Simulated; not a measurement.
**SiH₃N(CH₃)₂ on several surfaces: where does it stick?**

Plane-wave DFT, PBE+D3(BJ), scalar-relativistic PAW potentials, cutoff 420 eV, no spin-orbit coupling; no spin polarisation. One SiH₃N(CH₃)₂ on the relaxed slab of each surface, relaxed from 2 starts; the lowest end is kept. E_ads counts from the clean slab and the free molecule, negative is bound, no zero-point or thermal terms.

| surface | area per molecule (Å²) | slab thickness (Å) |
| --- | --- | --- |
| Al (Fm-3m)(111), top plane Al | 62 | 4.6 |
| Si (Fd-3m)(110), top plane Si closed with H | 83 | 5.8 |
| Ta (Im-3m)(110), top plane Ta | 69 | 4.6 |

Question: Order the surfaces by binding, and say what becomes of the molecule.

Answer:
| surface | E_ads (eV) | ends as | lowest atom over the slab (Å) |
| --- | --- | --- | --- |
| Ta (Im-3m)(110), top plane Ta | -3.40 | H + SiH₈C₂N | 0.81 |
| Al (Fm-3m)(111), top plane Al | -0.56 | one piece | 2.14 |
| Si (Fd-3m)(110), top plane Si closed with H | -0.24 | one piece | 1.73 |

Question: What does that mean for selective growth or etching at 600 K?

Answer: Where it stays in one piece the residence time is τ = 10⁻¹³ s × exp(−E_ads/k_BT): Al (Fm-3m)(111), top plane Al 10^-8 s, Si (Fd-3m)(110), top plane Si closed with H 10^-11 s. Where it came apart without a barrier in the relaxation, the energy is that of a reaction, and the way back is recombination. The spread of 3.16 eV between the strongest and the weakest surface is 61 k_BT, which favours Ta (Im-3m)(110), top plane Ta. Selectivity in a process also hangs on barriers, coverage, defects and the groups that really cover the surface; few starts were tried, so lower ends can exist.

Spin-orbit coupling, left out, matters for the members with heavy elements. Spin was left out for Al (Fm-3m)(111), top plane Al, Ta (Im-3m)(110), top plane Ta, where a magnetic state may lie lower. Slabs are thin, meshes coarse (errors of a tenth or two of an eV), and their faces ideal or simply closed, not reconstructed as in a reactor.

Cost: about 390 core-minutes for the runs cited, on Arm Neoverse V1, Arm Neoverse V2, AMD EPYC 9R45 (Zen 5) (shared hosts).